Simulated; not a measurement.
Clean, relaxed (111) surface of ZnS, space group F-43m (No. 216) (top face towards +c; held atoms: 1, 2, 3, 4, 5, 6, 7, 8, 9, 10, 11, 12):

```
CELL_PARAMETERS angstrom
7.60169 0.00000 0.00000
-3.80085 6.58326 0.00000
0.00000 0.00000 22.98260
ATOMIC_POSITIONS crystal
S 0.50000 0.00000 0.34809
S 0.50000 0.50000 0.34809
S 0.00000 0.00000 0.34809
S 0.00000 0.50000 0.34809
Zn 0.16667 0.83333 0.38185
Zn 0.16667 0.33333 0.38185
Zn 0.66667 0.83333 0.38185
Zn 0.66667 0.33333 0.38185
S 0.66667 0.83333 0.48312
S 0.66667 0.33333 0.48312
S 0.16667 0.83333 0.48312
S 0.16667 0.33333 0.48312
Zn 0.33333 0.66667 0.50956
Zn 0.33333 0.16667 0.50956
Zn 0.83333 0.66667 0.50956
Zn 0.83333 0.16667 0.50956
S 0.83333 0.66667 0.62671
S 0.83333 0.16667 0.62671
S 0.33333 0.66667 0.62671
S 0.33333 0.16667 0.62671
Zn 0.50000 0.50000 0.60882
Zn 0.50000 0.00000 0.60882
Zn 0.00000 0.50000 0.60882
Zn 0.00000 0.00000 0.60882
```

Computed with DFT PBE+D3(BJ), scalar-relativistic, plane waves, PAW. Settings: cutoff 420 eV, Γ-centred mesh 3×3×1 on the computed 37-atom cell, Gaussian smearing of 0.05 eV; no spin polarisation. The cell repeats along c with a dipole correction in the vacuum.

THF is put on the top face, one molecule per 50.0 Å², and relaxed from 2 starts; the cell is lengthened along c to keep the vacuum. E_ads is per molecule, from the clean relaxed slab and the free relaxed molecule; negative means bound; no zero-point or thermal terms, forces under 0.04 eV/Å, and the free molecule is spin-polarised where open-shell. Heights count from the highest slab atom. Δp counts per cell along +c.

| start | E_ads (eV) | molecule | lowest atom's height (Å) | shortest contact | Δφ top (eV) | Δp (e·Å) |
| --- | --- | --- | --- | --- | --- | --- |
| random tilt, lowest atom H over a top S site | -1.10 | whole | 1.24 | O–Zn 2.19 Å | -0.94 | +0.333 |
| flat, lowest atom H over a hollow S-Zn site | -1.16 | whole | 1.25 | O–Zn 2.20 Å | -0.85 | +0.307 |

Each end is the local minimum that its start leads to. This ideal cut of an insulator has dangling bonds and is metallic here; real surfaces reconstruct or are passivated, and bind more weakly.

Spin polarisation was left out, and a magnetic state may lie lower.

Wall-clock times, where recorded: PBE+D3(BJ) cell relaxation (2 atoms), 3.5 s; PBE+D3(BJ) single point (3 runs, 13 to 37 atoms), 8.3 to 55 s each; PBE+D3(BJ) relaxation (3 runs, 24 to 37 atoms), 2.6 to 25 min each. They ran on 4 threads of various Arm Neoverse and Intel Xeon processors. Launch command: `dft run input.yaml --threads 4 --pin off --max-ram 10240MiB --backend cpu --events-out ev --progress --plain --runs-dir out`. Each time covers all that its run computed. The hosts were shared, and the program was a development build.
